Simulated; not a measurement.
# CdHgTe2: convergence and cost

An exercise on one series of results from a longer session: the logs are not shown, and one member is left open.

Computed with an electronic-structure code (DFT PBE, scalar-relativistic, plane waves, PAW, unless a step's input says otherwise).

3 further runs of the same task are left out: 3 that didn't finish.

**The starting structure**

The structure is trigonal, space group R3m (No. 160). The conventional cell has a = 4.647 Å, b = 4.647 Å, c = 22.750 Å, α = 90.00°, β = 90.00°, γ = 120.00°. Around Cd (site symmetry 3m) lie 4 Te at 2.84 Å. Hg (site symmetry 3m) is surrounded by 4 Te at 2.85 Å. Te (site symmetry 3m) has 1 Cd at 2.84 Å and 3 Hg at 2.85 Å as nearest neighbours. Te (site symmetry 3m) is surrounded by 3 Cd at 2.84 Å and 1 Hg at 2.85 Å.

As a file:

```cif
data_structure
_symmetry_space_group_name_H-M 'P 1'
_symmetry_Int_Tables_number 1
_cell_length_a 8.0440
_cell_length_b 8.0440
_cell_length_c 8.0440
_cell_angle_alpha 33.580
_cell_angle_beta 33.580
_cell_angle_gamma 33.580
_cell_volume 141.84
loop_
_atom_site_label
_atom_site_type_symbol
_atom_site_fract_x
_atom_site_fract_y
_atom_site_fract_z
_atom_site_occupancy
Cd1 Cd 0.99983 0.99983 0.99983 1
Hg1 Hg 0.50001 0.50001 0.50001 1
Te1 Te 0.12482 0.12482 0.12482 1
Te2 Te 0.62535 0.62535 0.62535 1
```

The structure comes from the Materials Project (structure only); it is used as listed.

**The base input**

File input.yaml:

```yaml
crystal:
  lattice:
    - [2.3236307016, 1.341548811, 7.5833531998]
    - [-2.3236307016, 1.341548811, 7.5833531998]
    - [0.0, -2.6830976221, 7.5833531998]
  atoms:
    - { symbol: Cd, position: [0.99982653, 0.99982653, 0.99982653] }
    - { symbol: Hg, position: [0.50000908, 0.50000908, 0.50000908] }
    - { symbol: Te, position: [0.12481884, 0.12481884, 0.12481884] }
    - { symbol: Te, position: [0.62534555, 0.62534555, 0.62534555] }
basis:
  ecutwfc: 420
kpoints:
  mp_grid: { grid: [12, 12, 12] }
hamiltonian:
  xc: pbe
scf:
  occupations: { method: gaussian, width: 0.1 }
output:
  forces: true
  stress: true
  eigenvalues: true
  populations: true
  write_density: true
  write_potential: true
  elf: true
  volumetric_format: npy
```

Its results, from an earlier run: -9007.2659 eV/atom at zero smearing, pressure 1.09 GPa, largest force 0.023 eV/Å, no gap on the mesh, in 7 SCF cycles and 2.3 min.

The first run:

File input.yaml:

```yaml
crystal:
  lattice:
    - [2.3236307016, 1.341548811, 7.5833531998]
    - [-2.3236307016, 1.341548811, 7.5833531998]
    - [0.0, -2.6830976221, 7.5833531998]
  atoms:
    - { symbol: Cd, position: [0.99982653, 0.99982653, 0.99982653] }
    - { symbol: Hg, position: [0.50000908, 0.50000908, 0.50000908] }
    - { symbol: Te, position: [0.12481884, 0.12481884, 0.12481884] }
    - { symbol: Te, position: [0.62534555, 0.62534555, 0.62534555] }
basis:
  ecutwfc: 420
kpoints:
  mp_grid: { grid: [1, 1, 1] }
hamiltonian:
  xc: pbe
scf:
  occupations: { method: gaussian, width: 0.1 }
output:
  forces: true
  stress: true
  eigenvalues: true
```

Run with:

```bash
dft run input.yaml --threads 1 --pin off --max-ram 2560MiB --backend cpu --events-out ev --progress --plain --runs-dir out
```

Among the steps run: K-point mesh: 1×1×1; K-point mesh set to 3×3×3; K-point mesh set to 6×6×6.

One table of the session follows, with a row left open; its other results are not shown here.

| mesh | ΔE (meV/atom) | pressure (GPa) | largest change of a force component (eV/Å) |
| --- | --- | --- | --- |
| 1×1×1 | 3111 | 24.13 | 2.631 |
| 3×3×3 | ? | ? | ? |
| 6×6×6 | 2.38 | 1.12 | 0.005 |
| 12×12×12 | 0.00 | 1.09 | 0.000 |

Q: Estimate the row for 3×3×3 from the others.

**Answer.** ΔE (meV/atom): 69.6; pressure (GPa): 1.70; largest change of a force component (eV/Å): 0.107. In the column «ΔE (meV/atom)» it lies between 6×6×6 (2.38) and 1×1×1 (3111).

To keep in mind: The last step in the k-point mesh still changes the energy by 2.38 meV/atom: the series is not settled to 1 meV/atom.

Timing: 5 of the runs behind this (PBE single point; inputs of 4 atoms) took 3.1 to 89 s of wall time each (median 17 s), on one thread of AMD EPYC 7R43 (Zen 3) or Intel Xeon Platinum 8488C (Sapphire Rapids). The hosts were shared with other jobs. The program was a development build.
